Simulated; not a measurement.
# Biaxial strain in Na$_{2}$Te (Fm-3m)

```yaml
crystal:
  lattice:
    - [3.63923, 3.63923, 0.00000]
    - [-3.63923, 3.63923, 0.00000]
    - [0.00000, 3.63923, 3.63923]
  atoms:
    - { symbol: Na, position: [0.25000, 0.75000, 0.50000] }
    - { symbol: Na, position: [0.75000, 0.25000, 0.50000] }
    - { symbol: Te, position: [0.00000, 0.00000, 0.00000] }
```

This cell was relaxed by PAW under r²SCAN. A film on a (001) substrate is mimicked by stretching x and y by ε∥; the length along z and the atoms then relax by PAW (default files of the program, cutoff 500 eV, stress met within about 0.05 GPa). Stress and levels come from r²SCAN, PAW on the program's default frozen-core files (fitted under PBE), scalar-relativistic; k mesh 6×6×6, fixed occupations, cutoff 500 eV. Conduction levels are in eV over the valence top, at fixed fractional wave vectors.

```
ε∥ (%)  ε⊥ (%)  σ∥ (GPa, tension positive)      Γ  X ⊥ z  X ∥ z  L (oblique)  2nd valence level at Γ     3rd
  -2.0   1.518                       -0.82  2.711  3.341  3.388        4.179                   0.000  -0.077
  -1.0       ?                           ?      ?      ?      ?            ?                       ?       ?
  -0.5   0.300                       -0.21  2.683  3.377  3.387        4.161                   0.000  -0.016
   0.0   0.000                        0.00  2.668  3.387  3.387        4.147                   0.000   0.000
   0.5  -0.300                        0.20  2.637  3.381  3.371        4.116                  -0.016  -0.016
   1.0  -0.600                        0.40  2.607  3.375  3.356        4.084                  -0.031  -0.031
   2.0  -1.290                        0.77  2.547  3.363  3.326        4.019                  -0.061  -0.061
```

The last two columns are counted from the highest valence level at Γ.

Task: How does the film contract along z, and how stiff is it in the plane?

Result: Quadratic fits through the 6 rows shown have slopes dε⊥/dε∥ = -0.690 and dσ∥/dε∥ = 39.8 GPa at zero strain. Elasticity asks −2C12/C11 = -0.735 and C11 + C12 − 2C12²/C11 = 39.2 GPa, from PAW constants C11 = 35.8, C12 = 13.1 GPa. At the level of the σ∥ column the films keep up to 0.04 GPa along z against the unstrained cell; this and the cubic term, which a quadratic fit over ±2 % leaves out, limit the agreement.

Task: Which shear deformation potential b does the valence splitting give?

Result: Without spin-orbit coupling the single level moves against the pair by 3b(ε⊥ − ε∥): -0.0165 eV at ε⊥ − ε∥ = 0.00800 and 0.0158 eV at -0.00800, so b = -0.67 eV.

Task: Fill the row at ε∥ = -1.0 %.

Result: The fits give ε⊥ = 0.726 % and σ∥ = -0.41 GPa. Computed: ε⊥ (%) = 0.676, σ∥ (GPa, tension positive) = -0.41, Γ = 2.694, X ⊥ z = 3.365, X ∥ z = 3.387, L (oblique) = 4.171, 2nd valence level at Γ = 0.000, 3rd = -0.035. The levels have a kink at zero strain, where another valence state takes the top, so one parabola doesn't fit them.

Task: What is the slope of the gap under small compression and under small tension?

Result: dE_g/dε∥ is -29 meV per % on the compressed side and -62 on the stretched side, so the gap rises under compression and falls under tension. The lowest conduction level stays at Γ.

Keep in mind: frozen-core PAW files fitted under PBE, their cores solved anew for the functional of the run; no spin-orbit coupling on heavy atoms; semilocal gaps are low, and the spacing of valleys can be off by tenths of an eV; levels are read at fixed fractional k, so an edge that moves off these points is missed; with spin-orbit coupling the valence top splits by 2|b| and not 3|b| times the shear while that is small against the spin-orbit gap, so the gap's slopes differ from these.

Time and hardware: 15 timed runs behind this (inputs of 3 atoms) took 7.7 s to 1.7 min of wall time each (median 16 s), on one thread of Arm Neoverse V1. For example: r2SCAN relaxation (7 runs), 16 to 48 s each; r2SCAN elastic-constant run, 1.7 min. Launch command: `dft run input.yaml --threads 1 --pin off --max-ram 3072MiB --backend cpu --events-out ev --progress --plain --runs-dir out`. Each time covers all that its run computed. The hosts were shared with other jobs. The program was a development build.
